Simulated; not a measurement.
The elements of this relaxed crystal are hidden behind letters.

```
lattice vectors (Å)
  -2.5325    2.5325    2.0705
   2.5325   -2.5325    2.0705
   2.5325    2.5325   -2.0705
fractional positions
X 0.6602 0.8398 0.5000
X 0.8398 0.3398 0.1797
X 0.3398 0.1602 0.5000
X 0.1602 0.6602 0.8203
Z 0.7500 0.7500 0.0000
Z 0.2500 0.2500 0.0000
```

Level of theory: DFT PBE, scalar-relativistic, plane waves, PAW. Settings of the last relaxation (6-atom cell): 420 eV, 12×12×12 k points, Gaussian smearing of 0.10 eV, collinear spin.

```
Space group                                 : I4/mcm (No. 140)
Conventional cell                           : a = 5.065 Å, c = 4.141 Å
Volume per atom                             : 8.85 Å³
Density                                     : 7.55 g/cm³
Energy over the elements                    : −0.40 eV/atom
Gap on the 12×12×12 mesh of the 6-atom cell : 0 eV (a metal)
Net moment per atom                         : 0.00 μB
```

Energies are uncorrected and count from the elements' standard states at the same level.

Task: X is a d-block element of period 4 and Z is a p-block element of period 2. Which elements are they?

Result: X = Mn, Z = B, so the formula is Mn2B. Density times volume gives a mean mass of 7.55 × 8.85/1.6605 = 40.2 u per atom, and this set has 40.2 u. Mn is surrounded by 4 B at 2.17 Å, 1 Mn at 2.29 Å, 2 Mn at 2.44 Å and 8 Mn at 2.63–2.69 Å; around B lie 2 B at 2.07 Å and 8 Mn at 2.17 Å. Other sets within the hints have nearly the same mass, so mass alone doesn't settle it; this one was computed.

The end has Ibam (No. 72) at a tolerance of 0.01 Å; the cell shown is made exact in the group found at 0.05 Å. Another magnetic order may lie lower. Symmetry constrained the relaxation, so the result can be a saddle point.

Wall time of the runs with 6 atoms in the input, where recorded: PBE single point, 21 s; PBE cell relaxation (2 runs), 78 s to 5.3 min each. They ran on one thread of Intel Xeon 6975P-C (Granite Rapids). Launch command: `dft run input.yaml --threads 1 --pin off --max-ram 2560MiB --backend cpu --events-out ev --progress --plain --runs-dir out`. This isn't a like-for-like benchmark. The hosts were shared with other jobs. The program was a development build.
